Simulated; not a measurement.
CoO:

```
CELL_PARAMETERS angstrom
1.50547 0.86918 2.43993
-1.50547 0.86918 2.43993
0.00000 -1.73837 2.43993
ATOMIC_POSITIONS crystal
Co 0.00000 0.00000 0.00000
O 0.50000 0.50000 0.50000
```

The cell is a database's computed one.

Base run:

```yaml
Program: an electronic-structure code
Functional: r2SCAN
Potentials_or_basis: all-electron LAPW, scalar-relativistic
Cutoff: 363 eV
Density_cutoff: 1450 eV
Basis_error_allowed: 0.001 eV/atom
k_mesh: 11 × 11 × 11
Occupations: fermi-dirac, width 0.05 eV
Spin: collinear spin, ferromagnetic start
Starting_moments: "[2.0, 0.0] μB"
```

Its results: pressure 0.3 GPa; net moment 3.00 μB per cell; site moments Co +2.70; O +0.27 μB.

**Question.** The run is repeated on the same cell with these changes: functional from r2SCAN to LDA. What comes out?

**Answer.** Pressure -17.9 GPa; net moment 2.85 μB per cell; site moments Co +2.49; O +0.33 μB.

Caveats: a cell with one magnetic atom can't hold antiferromagnetic order, which such compounds often take.

Not every run made on this cell is shown here.

Wall-clock times with 2 atoms in the input: LDA band structure, 27 s; r2SCAN band structure, 56 s. They ran on 2 threads of Arm Neoverse V2. Each time covers all that its run computed. The hosts were shared, and the program was a development build.
